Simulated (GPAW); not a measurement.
PtSe2 (Sudovikovite):

```
CELL_PARAMETERS angstrom
3.72400 0.00000 0.00000
-1.86200 3.22508 0.00000
0.00000 0.00000 5.06200
ATOMIC_POSITIONS crystal
Pt 0.00000 0.00000 0.00000
Se 0.66667 0.33333 0.75000
Se 0.33333 0.66667 0.25000
```

```yaml
Program: GPAW 26.7.0
Task: relaxation of cell and atoms
Functional: PBEint
Potentials_or_basis: PAW data sets generated in the run's folder for this functional
Cutoff: 600 eV
Basis: pw
k_mesh: 6 × 6 × 4
Occupations: fermi-dirac, width 0.05 eV
Spin: no spin polarisation
```

At the start: pressure 3.2 GPa; volume 20.27 Å³/atom.

Q: Where does the relaxation end?

A: Over 12 steps the energy falls by 7.2 meV/atom and the volume is 20.15 Å³/atom (-0.6 %); space group P-3m1 (No. 164, to 0.05 Å).

The path:
```
step  energy change (eV)  largest force (eV/Å)  pressure (GPa)  volume (Å³)
   1              0.0000                0.3793            3.24        60.80
   2             -0.0096                0.2463            2.06        61.15
   3             -0.0169                0.0125           -0.01        61.81
   4             -0.0170                0.0032           -0.11        61.83
   5             -0.0175                0.0172           -0.40        61.87
   6             -0.0182                0.0211           -0.63        61.83
   7             -0.0190                0.0011           -0.70        61.64
   8             -0.0196                0.0380           -0.50        61.39
   9             -0.0200                0.0689           -0.22        61.17
  10             -0.0203                0.0833            0.03        60.96
  11             -0.0210                0.0786            0.26        60.67
  12             -0.0216                0.0443            0.28        60.46
```

Final structure:
```
Pt Se
1.0
     3.76232    0.00000    0.00000
    -1.88116    3.25827    0.00000
     0.00000    0.00000    4.93190
Pt Se
1 2
Direct
  0.00000 0.00000 0.00000
  0.66667 0.33333 0.74184
  0.33333 0.66667 0.25816
```

Caveat: the real-space grid changes only in steps as the cell moves.

Run time: the PBEint cell relaxation behind this (3 atoms in its input) took 9.4 min of wall time on one thread of Arm Neoverse N1. The host was shared with other jobs, which can slow a run.
